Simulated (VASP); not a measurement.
# AlP (F-43m) in VASP: notebook, part 2 of 2

VASP 6.6.1. Earlier steps stand in the parts before.

### 3 Single point, PBE

This run uses another cell than the first one, of 20.25 Å³/atom, 0.980 times its volume.

The input, INCAR:

```
ALGO = Normal ; EDIFF = 1E-6
ENCUT = 500 ; GGA = PE
GGA_COMPAT = F ; ISIF = 2
ISMEAR = -1 ; LASPH = T
LCHARG = F ; LREAL = F
LWAVE = F ; NBANDS = 11
NELM = 120 ; PREC = Accurate
SIGMA = 0.05
```

The input, KPOINTS:

```
k-points
0
Gamma
  8 8 8
```

The input, POSCAR:

```
AlP
1.0
    0.0000000000      2.7255000000      2.7255000000
    2.7255000000      0.0000000000      2.7255000000
    2.7255000000      2.7255000000      0.0000000000
P Al
1 1
Direct
    0.7500000000      0.7500000000      0.7500000000
    0.0000000000      0.0000000000      0.0000000000
```

Potentials or basis: VASP PAW PBE potentials, release 64 (P, Al).

On the command line:

```
> cat potpaw_PBE.64/P/POTCAR potpaw_PBE.64/Al/POTCAR > POTCAR
> mpirun -np 1 vasp_std > vasp.out
```

OUTCAR:

```text
EDIFF = 1E-6
   ENCUT = 500
   GGA = PE
   ISIF = 2
   ISMEAR = -1
   LASPH = T
   LREAL = F
   NELM = 120
   PREC = Accurate

 ion  position               nearest neighbor table
   1  0.750  0.750  0.750-   2 2.36   2 2.36   2 2.36   2 2.36
   2  0.000  0.000  0.000-   1 2.36   1 2.36   1 2.36   1 2.36

  LATTYP: Found a face centered cubic cell.
 ALAT       =     5.4510000000

  Lattice vectors:

 A1 = (   0.0000000000,   2.7255000000,   2.7255000000)
 A2 = (   2.7255000000,   0.0000000000,   2.7255000000)
 A3 = (   2.7255000000,   2.7255000000,   0.0000000000)

Analysis of symmetry for initial positions (statically):
=====================================================================
 Subroutine PRICEL returns:
 Original cell was already a primitive cell.

 Routine SETGRP: Setting up the symmetry group for a
 face centered cubic supercell.

 Subroutine GETGRP returns: Found 24 space group operations
 (whereof 24 operations were pure point group operations)
 out of a pool of 48 trial point group operations.

The static configuration has the point symmetry T_d .

Analysis of symmetry for dynamics (positions and initial velocities):
=====================================================================
 Subroutine PRICEL returns:
 Original cell was already a primitive cell.

 Routine SETGRP: Setting up the symmetry group for a
 face centered cubic supercell.

 Subroutine GETGRP returns: Found 24 space group operations
 (whereof 24 operations were pure point group operations)
 out of a pool of 48 trial point group operations.

The dynamic configuration has the point symmetry T_d .

 Subroutine INISYM returns: Found 24 space group operations
 (whereof 24 operations are pure point group operations),
 and found     1 'primitive' translations

----------------------------------------------------------------------------------------

                                     Primitive cell

  volume of cell :      40.4919

  direct lattice vectors                    reciprocal lattice vectors
     0.000000000  2.725500000  2.725500000    -0.183452578  0.183452578  0.183452578
     2.725500000  0.000000000  2.725500000     0.183452578 -0.183452578  0.183452578
     2.725500000  2.725500000  0.000000000     0.183452578  0.183452578 -0.183452578

  length of vectors
     3.854439064  3.854439064  3.854439064     0.317749185  0.317749185  0.317749185

  position of ions in fractional coordinates (direct lattice)
     0.750000000  0.750000000  0.750000000
     0.000000000  0.000000000  0.000000000

  ion indices of the primitive-cell ions
   primitive index   ion index
                 1           1
                 2           2

----------------------------------------------------------------------------------------

 KPOINTS: k-points

Automatic generation of k-mesh.
 Grid dimensions read from file:
 generate k-points for:    8    8    8

 Generating k-lattice:

  Cartesian coordinates                     Fractional coordinates (reciprocal lattice)
    -0.022931572  0.022931572  0.022931572     0.125000000  0.000000000  0.000000000
     0.022931572 -0.022931572  0.022931572     0.000000000  0.125000000  0.000000000
     0.022931572  0.022931572 -0.022931572     0.000000000  0.000000000  0.125000000

  Length of vectors
     0.039718648  0.039718648  0.039718648

  Shift w.r.t. Gamma in fractional coordinates (k-lattice)
     0.000000000  0.000000000  0.000000000

 Subroutine IBZKPT returns following result:
 ===========================================

 Found     29 irreducible k-points:

 Following reciprocal coordinates:
            Coordinates               Weight
  0.000000  0.000000  0.000000      1.000000
  0.125000  0.000000  0.000000      8.000000
  0.250000  0.000000  0.000000      8.000000
  0.375000  0.000000  0.000000      8.000000
  0.500000  0.000000  0.000000      4.000000
  0.125000  0.125000  0.000000      6.000000
[... 16 lines left out ...]
  0.500000  0.250000  0.125000     48.000000
 -0.375000  0.250000  0.125000     24.000000
 [... further k-points ...]
   k-points           NKPTS =     29   k-points in BZ     NKDIM =     29   number of bands    NBANDS=     11
   number of dos      NEDOS =    301   number of ions     NIONS =      2
   total plane-waves  NPLWV =  21952
   dimension x,y,z NGX =    28 NGY =   28 NGZ =   28
   dimension x,y,z NGXF=    56 NGYF=   56 NGZF=   56
   ions per type =               1   1
   NGX,Y,Z   is equivalent  to a cutoff of  12.08, 12.08, 12.08 a.u.
   NGXF,Y,Z  is equivalent  to a cutoff of  24.15, 24.15, 24.15 a.u.
 SYSTEM =  unknown system
   PREC   = accura    normal or accurate (medium, high low for compatibility)
   ISTART =      0    job   : 0-new  1-cont  2-samecut
   ICHARG =      2    charge: 1-file 2-atom 10-const
   ISPIN  =      1    spin polarized calculation?
   LNONCOLLINEAR =      F non collinear calculations
   LSORBIT =      F    spin-orbit coupling
   LASPH  =      T    aspherical Exc in radial PAW
   ENCUT  =  500.0 eV  36.75 Ry    6.06 a.u.   7.03  7.03  7.03*2*pi/ulx,y,z
   NELM   =    120;   NELMIN=  2; NELMDL= -5     # of ELM steps
   EDIFF  = 0.1E-05   stopping-criterion for ELM
   LREAL  =      F    real-space projection
   EDIFFG = 0.1E-04   stopping-criterion for IOM
   NSW    =      0    number of steps for IOM
   IBRION =     -1    ionic relax: 0-MD 1-quasi-New 2-CG
   NFREE  =      0    steps in history (QN), initial steepest desc. (CG)
   ISIF   =      2    stress and relaxation
   ISYM   =      2    0-nonsym 1-usesym 2-fastsym
   POTIM  = 0.5000    time-step for ionic-motion
   TEBEG  =    0.0;   TEEND  =   0.0 temperature during run
   PSTRESS=    0.0 pullay stress
   NELECT =       8.0000    total number of electrons
   NUPDOWN=      -1.0000    fix difference up-down
   EMIN   =  10.00;   EMAX   =-10.00  energy-range for DOS
   EFERMI =   0.00;   METHOD = LEGACY
   ISMEAR =    -1;   SIGMA  =   0.05  broadening in eV -4-tet -1-fermi 0-gaus
   EFERMI_NEDOS =   21; number of points for ismear=-14 and -15
   IALGO  =     38    algorithm
   IMIX   =      4    mixing-type and parameters
     AMIX     =   0.40;   BMIX     =  1.00
     AMIX_MAG =   1.60;   BMIX_MAG =  1.00
  volume/ion in A,a.u.               =      20.25       136.63
  Fermi-wavevector in a.u.,A,eV,Ry     =   0.953488  1.801831 12.369596  0.909140
  Thomas-Fermi vector in A             =   2.082148
   LORBIT       =      0    0 simple, 1 ext, 2 COOP (PROOUT), +10 PAW based schemes
   GGA     = PE    functional components
   LHFCALC =     F    Hartree Fock is set to
   AEXX    =    0.0000 exact exchange contribution
   IVDW    =     0    specifies the selected vdW correction
   LEPSILON=     F    determine dielectric tensor
   LRPA    =     F    only Hartree local field effects (RPA)
 non-spin polarized calculation
  energy-cutoff  :      500.00
  volume of cell :       40.49
 maximum number of plane-waves:      1056
   NGX = 13   NGY = 13   NGZ = 13

 number of electron       8.0000000 magnetization

 Free energy of the ion-electron system (eV)
  ---------------------------------------------------
  ext. energy  EPLUGINS =         0.00000000
  ---------------------------------------------------
  free energy    TOTEN  =       -10.36676705 eV

  energy without entropy =      -10.36676705  energy(sigma->0) =      -10.36676705

 E-fermi :   5.4207     XC(G=0):  -9.2281

 val. band max:        4.6259221288   @ k =   0.0000   0.0000   0.0000
 cond. band min:       6.1953624579   @ k =   0.5000   0.5000   0.0000
 fundamental gap:      1.5694403291
 Fermi energy:         5.4207333218

 k-point     1 :       0.0000    0.0000    0.0000
  band No.  band energies     occupation
      1      -6.9079      2.00000
      2       4.6259      2.00000
      3       4.6259      2.00000
      4       4.6259      2.00000
      5       7.9743      0.00000
      6       9.1944      0.00000
      7       9.1944      0.00000
      8       9.1944      0.00000
      9      13.4664      0.00000
     10      13.4664      0.00000
     11      14.9517      0.00000
[... 309 lines left out ...]
 k-point    24 :      -0.3750    0.2500    0.1250
  band No.  band energies     occupation
      1      -4.9012      2.00000
      2      -0.5613      2.00000
      3       2.0205      2.00000
      4       3.1345      2.00000
      5       8.5833      0.00000
      6       9.1705      0.00000
      7      11.5364      0.00000
      8      12.3525      0.00000
      9      13.6537      0.00000
     10      16.1191      0.00000
     11      17.4032      0.00000

 [... further k-points ...]

------------------------ aborting loop because EDIFF is reached ----------------------------------------

  FORCE on cell =-STRESS in cart. coord.  units (eV):
  Direction    XX          YY          ZZ          XY          YZ          ZX
  --------------------------------------------------------------------------------------
  -------------------------------------------------------------------------------------
  Total        0.6672689      0.6672689      0.6672689      0.0000000      0.0000000      0.0000000
  in kB       26.4023701     26.4023701     26.4023701      0.0000000      0.0000000      0.0000000
  external PRESSURE =      26.4023701 kB  Pullay stress =       0.0000000 kB

 VOLUME and BASIS-vectors are now :
 -----------------------------------------------------------------------------
  energy-cutoff  :      500.00
  volume of cell :       40.49
      direct lattice vectors                 reciprocal lattice vectors
     0.000000000  2.725500000  2.725500000    -0.183452578  0.183452578  0.183452578
     2.725500000  0.000000000  2.725500000     0.183452578 -0.183452578  0.183452578
     2.725500000  2.725500000  0.000000000     0.183452578  0.183452578 -0.183452578

 POSITION                                       TOTAL-FORCE (eV/Angst)
 -----------------------------------------------------------------------------------
      4.08825      4.08825      4.08825        -0.000000      0.000000     -0.000000
      0.00000      0.00000      0.00000         0.000000      0.000000      0.000000
 -----------------------------------------------------------------------------------
    total drift:                                0.000000      0.000000      0.000000

  FREE ENERGIE OF THE ION-ELECTRON SYSTEM (eV)
  ---------------------------------------------------
  free  energy   TOTEN  =       -10.3667670536 eV

  energy  without entropy=      -10.3667670499  energy(sigma->0) =      -10.36676705
```

stdout:

```text
POSCAR found type information on POSCAR P Al
 POSCAR found :  2 types and       2 ions
 scaLAPACK will be used
 LDA part: xc-table for (Slater+PW92), standard interpolation
 POSCAR, INCAR and KPOINTS ok, starting setup
 FFT: planning ... GRIDC
 FFT: planning ... GRID_SOFT
 FFT: planning ... GRID
 WAVECAR not read
 entering main loop
```

Wall time 8.8 s (1 thread of Intel Xeon Platinum 8375C at 2.90GHz (Ice Lake), shared host); peak memory 0.15 GiB.

What came out:

```yaml
Free_energy: -10.3668 eV
Pressure: 2.6 GPa
Band_gap_on_the_k_mesh: 1.57 eV, indirect (least direct gap 3.35 eV)
```

### 4 Against experiment

Step 2. A measured gap of AlP is 2.505 eV (indirect; 4.2 K; a printed reference work, data compilation); the calculated 1.47 eV misses it by -1.04 eV. The value is that of LDA on a finite k mesh, which can miss the band edges, without temperature or zero-point motion. Semilocal functionals fall short of measured gaps as a rule.

Step 3. A measured gap of AlP is 2.505 eV (indirect; 4.2 K; a printed reference work, data compilation); the calculated 1.57 eV misses it by -0.94 eV. The value is that of PBE on a finite k mesh, which can miss the band edges, without temperature or zero-point motion. Semilocal functionals fall short of measured gaps as a rule.
